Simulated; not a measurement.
# CdTe (F-43m): settings compared

One crystal, CdTe, is run at these levels: LDA, revPBE+D4; tasks: equation of state, band structure.

All numbers are computed with an electronic-structure code; they aren't measurements. Logs are shortened: lines on timing, memory, paths and dates and some standing lists are left out, and cuts for length are marked.

**Experimental background.**

“Multiscale insight into the Cd1-xZnxTe vibrational-mechanical properties -- High-pressure experiments and ab initio calculations”, 2023, arxiv:2306.14539 quotes, for a powder of CdTe: bulk modulus 42 ± 2 GPa.

The runs below are set against these values where they give the same quantity.

**1. The structure**

Symmetry: F-43m, No. 216, cubic system. Conventional cell: a = 6.410 Å, b = 6.410 Å, c = 6.410 Å, α = 90.00°, β = 90.00°, γ = 90.00°. Te (site symmetry -43m) is surrounded by 4 Cd at 2.78 Å. Cd (site symmetry -43m) is surrounded by 4 Te at 2.78 Å.

**2. Equation of state, LDA**

run.py reads:

```python
import json

import ase.io
import numpy as np
import spglib
from ase.calculators.calculator import CalculationFailed, Calculator
from ase.stress import full_3x3_to_voigt_6_stress
from ase.units import GPa
from ase.eos import EquationOfState

import dft as az

class DftCalculator(Calculator):
    implemented_properties = ["energy", "free_energy", "forces", "stress", "magmom"]

    def calculate(self, atoms, properties, system_changes):
        super().calculate(atoms, properties, system_changes)
        structure = atoms.copy()
        structure.set_constraint()
        structure.set_momenta(None)
        structure.set_masses(None)
        outcome = (
            az.Crystal.from_ase(structure)
            .calculation()
            .basis(xc_grid=2)
            .kpoints(7, 7, 7)
            .functional("lda")
            .pseudopotentials(kind="nc", accuracy="standard")
            .scf(tolerance=2e-10)
            .occupations(method="cold", width=0.1)
            .forces()
            .stress()
            .run(threads=2)
        )
        if not outcome.report["converged"]:
            raise CalculationFailed("SCF not converged")
        report = outcome.report
        self.results = {
            "free_energy": report["lagrangian_ev"],
            "energy": report["lagrangian_ev"],
            "forces": np.array(report["forces_ev_ang"]),
            "stress": -GPa * full_3x3_to_voigt_6_stress(report["stress_gpa"]),
            "magmom": report["magnetization_mub"],
        }

np.set_printoptions(precision=5, suppress=True, linewidth=110)
atoms = ase.io.read("CdTe.cif")
cell, frac, numbers = spglib.find_primitive((atoms.cell[:], atoms.get_scaled_positions(), atoms.numbers), symprec=1e-5)
atoms = ase.Atoms(numbers, cell=cell, scaled_positions=frac, pbc=True)
atoms.calc = DftCalculator()
cell = atoms.cell.copy()
volumes, energies = [], []
for x in (0.94, 0.96, 0.98, 1.0, 1.02, 1.04, 1.06):
    atoms.set_cell(cell * x ** (1 / 3), scale_atoms=True)
    volumes.append(atoms.get_volume() / len(atoms))
    energies.append(atoms.get_potential_energy() / len(atoms))
    print(f"x {x:.2f}  V = {volumes[-1]:.4f} A^3/atom  E = {energies[-1]:.6f} eV/atom  P = {-atoms.get_stress()[:3].mean() / GPa:.3f} GPa")
v0, e0, b0 = EquationOfState(volumes, energies, eos="sjeos").fit()
print(f"V0 = {v0:.4f} A^3/atom, E0 = {e0:.6f} eV/atom, B0 = {b0 / GPa:.2f} GPa")
```

CdTe.cif reads:

```cif
data_CdTe
_cell_length_a 6.41000000
_cell_length_b 6.41000000
_cell_length_c 6.41000000
_cell_angle_alpha 90.00000000
_cell_angle_beta 90.00000000
_cell_angle_gamma 90.00000000
_space_group_name_H-M_alt 'F-43m'
_space_group_name_Hall 'F -4 2 3'
_space_group_IT_number 216
loop_
_space_group_symop_operation_xyz
'x,y,z'
'y,-x,-z'
'-x,-y,z'
'-y,x,-z'
'x,-y,-z'
'y,x,z'
'-x,y,-z'
'-y,-x,z'
'z,x,y'
'-z,y,-x'
'z,-x,-y'
'-z,-y,x'
'-z,x,-y'
'z,y,x'
'-z,-x,y'
'z,-y,-x'
'y,z,x'
'-x,-z,y'
'-y,z,-x'
'x,-z,-y'
'-y,-z,x'
'x,z,y'
'y,-z,-x'
'-x,z,-y'
'x,y+1/2,z+1/2'
'y,-x+1/2,-z+1/2'
'-x,-y+1/2,z+1/2'
'-y,x+1/2,-z+1/2'
'x,-y+1/2,-z+1/2'
'y,x+1/2,z+1/2'
'-x,y+1/2,-z+1/2'
'-y,-x+1/2,z+1/2'
'z,x+1/2,y+1/2'
'-z,y+1/2,-x+1/2'
'z,-x+1/2,-y+1/2'
'-z,-y+1/2,x+1/2'
'-z,x+1/2,-y+1/2'
'z,y+1/2,x+1/2'
'-z,-x+1/2,y+1/2'
'z,-y+1/2,-x+1/2'
'y,z+1/2,x+1/2'
'-x,-z+1/2,y+1/2'
'-y,z+1/2,-x+1/2'
'x,-z+1/2,-y+1/2'
'-y,-z+1/2,x+1/2'
'x,z+1/2,y+1/2'
'y,-z+1/2,-x+1/2'
'-x,z+1/2,-y+1/2'
'x+1/2,y,z+1/2'
'y+1/2,-x,-z+1/2'
'-x+1/2,-y,z+1/2'
'-y+1/2,x,-z+1/2'
'x+1/2,-y,-z+1/2'
'y+1/2,x,z+1/2'
'-x+1/2,y,-z+1/2'
'-y+1/2,-x,z+1/2'
'z+1/2,x,y+1/2'
'-z+1/2,y,-x+1/2'
'z+1/2,-x,-y+1/2'
'-z+1/2,-y,x+1/2'
'-z+1/2,x,-y+1/2'
'z+1/2,y,x+1/2'
'-z+1/2,-x,y+1/2'
'z+1/2,-y,-x+1/2'
'y+1/2,z,x+1/2'
'-x+1/2,-z,y+1/2'
'-y+1/2,z,-x+1/2'
'x+1/2,-z,-y+1/2'
'-y+1/2,-z,x+1/2'
'x+1/2,z,y+1/2'
'y+1/2,-z,-x+1/2'
'-x+1/2,z,-y+1/2'
'x+1/2,y+1/2,z'
'y+1/2,-x+1/2,-z'
'-x+1/2,-y+1/2,z'
'-y+1/2,x+1/2,-z'
'x+1/2,-y+1/2,-z'
'y+1/2,x+1/2,z'
'-x+1/2,y+1/2,-z'
'-y+1/2,-x+1/2,z'
'z+1/2,x+1/2,y'
'-z+1/2,y+1/2,-x'
'z+1/2,-x+1/2,-y'
'-z+1/2,-y+1/2,x'
'-z+1/2,x+1/2,-y'
'z+1/2,y+1/2,x'
'-z+1/2,-x+1/2,y'
'z+1/2,-y+1/2,-x'
'y+1/2,z+1/2,x'
'-x+1/2,-z+1/2,y'
'-y+1/2,z+1/2,-x'
'x+1/2,-z+1/2,-y'
'-y+1/2,-z+1/2,x'
'x+1/2,z+1/2,y'
'y+1/2,-z+1/2,-x'
'-x+1/2,z+1/2,-y'
loop_
_atom_site_label
_atom_site_type_symbol
_atom_site_symmetry_multiplicity
_atom_site_Wyckoff_symbol
_atom_site_fract_x
_atom_site_fract_y
_atom_site_fract_z
_atom_site_occupancy
Te1 Te 4 c 0.2500000000 0.2500000000 0.2500000000 1
Cd1 Cd 4 a 0.0000000000 0.0000000000 0.0000000000 1
```

Potentials or basis: PseudoDojo standard.

Started as:

```
python run.py
```

What it wrote:

```text
DeckWarning: basis.ecutwfc = 1387.780699 eV, auto-derived from the records' recommended cutoffs: set by Cd (normal level)
PlacementWarning: RAYON_NUM_THREADS=2 ignored (pool sized by the plan → 2); use plan(threads=…)
x 0.94  V = 30.9465 A^3/atom  E = -3807.847720 eV/atom  P = 3.292 GPa
x 0.96  V = 31.6050 A^3/atom  E = -3807.858661 eV/atom  P = 2.058 GPa
x 0.98  V = 32.2634 A^3/atom  E = -3807.864819 eV/atom  P = 0.960 GPa
x 1.00  V = 32.9218 A^3/atom  E = -3807.866714 eV/atom  P = -0.018 GPa
x 1.02  V = 33.5803 A^3/atom  E = -3807.864815 eV/atom  P = -0.888 GPa
x 1.04  V = 34.2387 A^3/atom  E = -3807.859547 eV/atom  P = -1.663 GPa
x 1.06  V = 34.8972 A^3/atom  E = -3807.851264 eV/atom  P = -2.353 GPa
FutureWarning: `sjeos` is an old EOS name. Use `sj` instead. The old EOS names will be removed in ASE 3.30.0.
V0 = 32.9091 A^3/atom, E0 = -3807.866716 eV/atom, B0 = 46.20 GPa
```

engine_input.yaml:

```text
crystal:
  lattice:
    - [0.0, 3.1395734784333746, 3.1395734784333746]
    - [3.1395734784333746, 0.0, 3.1395734784333746]
    - [3.1395734784333746, 3.1395734784333746, 0.0]
  atoms:
    - { symbol: Te, position: [0.25, 0.25, 0.25] }
    - { symbol: Cd, position: [0.0, 0.0, 0.0] }
basis:
  xc_grid: 2
kpoints:
  mp_grid:
    grid: [7, 7, 7]
hamiltonian:
  xc: lda
  pseudopotentials:
    kind: nc
    accuracy: standard
scf:
  convergence:
    dr2_threshold: 2.0e-10
  occupations:
    method: cold
    width: 0.1
output:
  forces: true
  stress: true
```

It took 49 s on 2 threads of Arm Neoverse V1, shared host; peak memory 0.6 GiB.

What came out:

```
Equilibrium volume                      : 32.91 Å³/atom
Bulk modulus                            : 46 GPa
Pressure derivative of the bulk modulus : 4.8
```

Energy against volume, from the lowest point:
| volume (Å³/atom) | energy (meV/atom) |
| --- | --- |
| 30.947 | 18.99 |
| 31.605 | 8.05 |
| 32.263 | 1.90 |
| 32.922 | 0.00 |
| 33.580 | 1.90 |
| 34.239 | 7.17 |
| 34.897 | 15.45 |

The run has no spin-orbit coupling, so splittings on Te are missing.

**3. Band structure, revPBE+D4, collinear spin, ferromagnetic start (atoms moved at random, drawn with an rms of 0.1 Å)**

run.py reads:

```python
import json

import ase.io
import numpy as np

import dft as az

atoms = ase.io.read("POSCAR", format="vasp")
atoms.set_initial_magnetic_moments([0.5, 0.0])

calculation = (
    az.Crystal.from_ase(atoms)
    .calculation()
    .kpoints(6, 6, 6)
    .functional("revpbe", dispersion="d4")
    .pseudopotentials(kind="paw")
    .spin("collinear")
    .scf(extra_bands=6)
    .occupations(method="cold", width=0.15)
    .band_structure(path=(((0.0, 0.0, 0.0), (0.5, 0.0, 0.5), (0.5, 0.25, 0.75), (0.375, 0.375, 0.75), (0.0, 0.0,
        0.0), (0.5, 0.5, 0.5), (0.625, 0.25, 0.625), (0.5, 0.25, 0.75), (0.5, 0.5, 0.5), (0.375, 0.375, 0.75)),
        ((0.625, 0.25, 0.625), (0.5, 0.0, 0.5))), intervals=14)
    .density()
    .potential()
    .output_files(volumetric_format="npy")
    .fat_bands()
    .electron_localization_function()
    .forces()
    .stress()
    .band_table(publish=True)
)
outcome = calculation.run(threads=2, events_out="events.jsonl")

report = outcome.report
for line in open("events.jsonl"):
    event = json.loads(line)
    if event["event"] == "scf_iter":
        d = event["data"]
        print(f"SCF {d['iter']:3d}  HF = {d['harris_foulkes_ev']:.6f} eV  dr2 = {d['dr2_ev']:.2e} eV")
    elif event["event"] in ("relax_step", "md_step"):
        d = event["data"]
        print(f"{event['event']} {d['step']:3d}  E = {d['lagrangian_ev']:.6f} eV")
np.set_printoptions(precision=5, suppress=True, linewidth=110)
print("converged:", report["converged"], "after", report["n_iterations"], "iterations")
print(f"free energy {report['free_energy_ev']:.6f} eV, Fermi level {report['fermi_energy_ev']:.4f} eV")
for key in ("band_edges_ev", "magnetization_mub", "site_moments_mub", "site_moments_nc_mub", "forces_ev_ang",
                "stress_gpa", "kpoints_frac", "eigenvalues_ev"):
    if report.get(key) is not None:
        print(key, np.array(report[key]), sep="\n")
```

POSCAR reads:

```
CdTe
1.0
    0.0000000000      3.2050000000      3.2050000000
    3.2050000000      0.0000000000      3.2050000000
    3.2050000000      3.2050000000      0.0000000000
Te Cd
1 1
Direct
    0.7431960000      0.7471450000      0.7948240000
   -0.0104790000      0.0289640000     -0.0249090000
```

Potentials or basis: built-in PAW.

Started as:

```
python run.py
```

What it wrote:

```text
DeckWarning: basis.ecutwfc = 420 eV, auto-derived from the records' recommended cutoffs: set by Te (normal level)
PlacementWarning: RAYON_NUM_THREADS=2 ignored (pool sized by the plan → 2); use plan(threads=…)
RunWarning: the starting moments were not kept: the SCF closed with an absolute magnetisation of 2.0e-6 μB, where they sum to 0.5 μB in size (1 site). That is at most 0.1 of that sum. Measured as dr2_m measures the in/out step, that magnetisation stands 3.0e-13 eV from none, at or under the dr2_threshold of 1.0e-7 eV: it is no larger than a step whose dr2_m would equal this threshold. The system may hold no moment; this SCF show [...]
SCF   1  HF = -15248.667772 eV  dr2 = 8.00e-01 eV
SCF   2  HF = -15248.467353 eV  dr2 = 1.30e-01 eV
SCF   3  HF = -15248.455732 eV  dr2 = 2.27e-02 eV
SCF   4  HF = -15248.460598 eV  dr2 = 1.29e-03 eV
SCF   5  HF = -15248.462841 eV  dr2 = 1.26e-04 eV
SCF   6  HF = -15248.463805 eV  dr2 = 2.21e-05 eV
SCF   7  HF = -15248.464289 eV  dr2 = 1.33e-06 eV
SCF   8  HF = -15248.464532 eV  dr2 = 6.21e-07 eV
SCF   9  HF = -15248.464789 eV  dr2 = 1.58e-07 eV
SCF  10  HF = -15248.464789 eV  dr2 = 2.05e-07 eV
SCF  11  HF = -15248.464789 eV  dr2 = 2.00e-07 eV
SCF  12  HF = -15248.464789 eV  dr2 = 1.24e-09 eV
SCF  13  HF = -15248.464789 eV  dr2 = 4.50e-10 eV
SCF  14  HF = -15248.464789 eV  dr2 = 2.21e-12 eV
converged: True after 14 iterations
free energy -15248.464789 eV, Fermi level 8.6860 eV
band_edges_ev
[8.12271 9.04886]
magnetization_mub
-1.1578293879210833e-11
site_moments_mub
[-0. -0.]
forces_ev_ang
[[-0.35656 -1.07524  0.04071]
 [ 0.35656  1.07524 -0.04071]]
stress_gpa
[[ 3.4668  -0.72756  4.39678]
 [-0.72756  2.53763  1.71988]
 [ 4.39678  1.71988  3.64692]]
kpoints_frac
[[ 0.       0.       0.     ]
 [ 0.       0.       0.16667]
 [ 0.       0.       0.33333]
 [ 0.       0.      -0.5    ]
 [ 0.       0.16667  0.     ]
 [ 0.       0.16667  0.16667]
 [ 0.       0.16667  0.33333]
 [ 0.       0.16667 -0.5    ]
 [ 0.       0.16667 -0.33333]
 [ 0.       0.16667 -0.16667]
 [ 0.       0.33333  0.     ]
 [ 0.       0.33333  0.16667]
 [ 0.       0.33333  0.33333]
 [ 0.       0.33333 -0.5    ]
 [ 0.       0.33333 -0.33333]
 [ 0.       0.33333 -0.16667]
 [ 0.      -0.5      0.     ]
 [ 0.      -0.5      0.16667]
 [ 0.      -0.5      0.33333]
 [ 0.      -0.5     -0.5    ]
 [ 0.16667  0.       0.     ]
 [ 0.16667  0.       0.16667]
 [ 0.16667  0.       0.33333]
[... 70 lines left out ...]
 [-0.5      0.       0.16667]
 [-0.5      0.       0.33333]
 [-0.5      0.      -0.5    ]
 [-0.5      0.16667  0.     ]
 [-0.5      0.16667  0.16667]
 [-0.5      0.16667  0.33333]
 [-0.5      0.16667 -0.5    ]
 [-0.5      0.16667 -0.33333]
 [-0.5      0.16667 -0.16667]
 [-0.5      0.33333  0.     ]
 [-0.5      0.33333  0.16667]
 [-0.5      0.33333  0.33333]
 [-0.5      0.33333 -0.5    ]
 [-0.5      0.33333 -0.33333]
 [-0.5      0.33333 -0.16667]
 [-0.5     -0.5      0.     ]
 [-0.5     -0.5      0.16667]
 [-0.5     -0.5      0.33333]
 [-0.5     -0.5     -0.5    ]]
eigenvalues_ev
[[-94.26774 -55.34143 -55.33116 ...  12.91369  15.63831  17.39851]
 [-94.26774 -55.34146 -55.3312  ...  13.1954   16.56256  16.71126]
 [-94.26774 -55.34147 -55.33122 ...  14.38734  16.1886   17.16173]
 ...
 [-94.26774 -55.34153 -55.3312  ...  16.20924  17.25819  18.64905]
 [-94.26774 -55.34154 -55.3312  ...  15.13204  16.7671   18.25098]
 [-94.26774 -55.34153 -55.33118 ...  15.39037  16.77475  18.13118]]
```

Run time: 56 s. Hardware: 2 threads of Arm Neoverse V1, shared host; peak memory 0.7 GiB.

What came out:

```yaml
Free_energy: -15248.4648 eV
Pressure: 3.2 GPa
Largest_force: 1.134 eV/Å
Band_gap_on_the_k_mesh: 0.93 eV, direct
Band_gap_along_the_path: 0.93 eV, direct
Net_moment: 0.00 μB per cell
Absolute_moment: 0.00 μB per cell
```

Forces on the atoms (eV/Å):
```
Te  -0.357 -1.075  0.041
Cd   0.357  1.075 -0.041
```

Stress tensor (GPa, compression positive):
```
 3.47 -0.73  4.40
-0.73  2.54  1.72
 4.40  1.72  3.65
```

Levels at the corners of the path, in eV from the valence-band top:
Spin up:
```csv
point,band 15,band 16,band 17,band 18,band 19,band 20,band 21,band 22
Γ,-8.28,-0.33,-0.11,0.00,0.93,4.54,4.57,4.79
X,-7.73,-4.48,-2.17,-1.93,2.21,2.94,8.97,9.04
W,-7.65,-4.38,-2.67,-2.23,4.30,4.55,5.61,6.38
K,-7.70,-4.41,-2.62,-1.78,2.72,4.51,7.41,7.63
Γ,-8.28,-0.33,-0.11,0.00,0.93,4.54,4.57,4.79
L,-7.91,-4.94,-1.25,-0.67,2.08,4.77,5.79,7.27
U,-7.67,-4.52,-2.96,-1.56,3.19,4.38,7.18,7.28
W,-7.65,-4.38,-2.67,-2.23,4.30,4.55,5.61,6.38
L,-7.91,-4.94,-1.25,-0.67,2.08,4.77,5.79,7.27
K,-7.70,-4.41,-2.62,-1.78,2.72,4.51,7.41,7.63
U,-7.67,-4.52,-2.96,-1.56,3.19,4.38,7.18,7.28
X,-7.73,-4.48,-2.17,-1.93,2.21,2.94,8.97,9.04
```
Spin down:
```csv
point,band 14,band 15,band 16,band 17,band 18,band 19,band 20,band 21,band 22,band 23
Γ,-8.30,-8.28,-0.33,-0.11,0.00,0.93,4.54,4.57,4.79,7.52
X,-8.27,-7.73,-4.48,-2.17,-1.93,2.21,2.94,8.97,9.04,9.61
W,-8.29,-7.65,-4.38,-2.67,-2.23,4.30,4.55,5.61,6.38,9.88
K,-8.27,-7.70,-4.41,-2.62,-1.78,2.72,4.51,7.41,7.63,8.01
Γ,-8.30,-8.28,-0.33,-0.11,0.00,0.93,4.54,4.57,4.79,7.52
L,-8.29,-7.91,-4.94,-1.25,-0.67,2.08,4.77,5.79,7.27,8.65
U,-8.29,-7.67,-4.52,-2.96,-1.56,3.19,4.38,7.18,7.28,8.27
W,-8.29,-7.65,-4.38,-2.67,-2.23,4.30,4.55,5.61,6.38,9.88
L,-8.29,-7.91,-4.94,-1.25,-0.67,2.08,4.77,5.79,7.27,8.65
K,-8.27,-7.70,-4.41,-2.62,-1.78,2.72,4.51,7.41,7.63,8.01
U,-8.29,-7.67,-4.52,-2.96,-1.56,3.19,4.38,7.18,7.28,8.27
X,-8.27,-7.73,-4.48,-2.17,-1.93,2.21,2.94,8.97,9.04,9.61
```

Caveat: the potentials were made for another functional, which shifts forces and pressure; spin-orbit coupling is left out, which moves the levels of the heavy elements; the starting moments weren't kept.

**4. Comparison with measurements**

Step 2. Against the measured bulk modulus of CdTe, 42 GPa (powder; quoted in “Multiscale insight into the Cd1-xZnxTe vibrational-mechanical properties -- High-pressure experiments and ab initio calculations”, 2023, arxiv:2306.14539), the calculated 46 GPa is off by +9.9 %. The fit is for a static lattice scaled at fixed shape and fixed fractional positions.
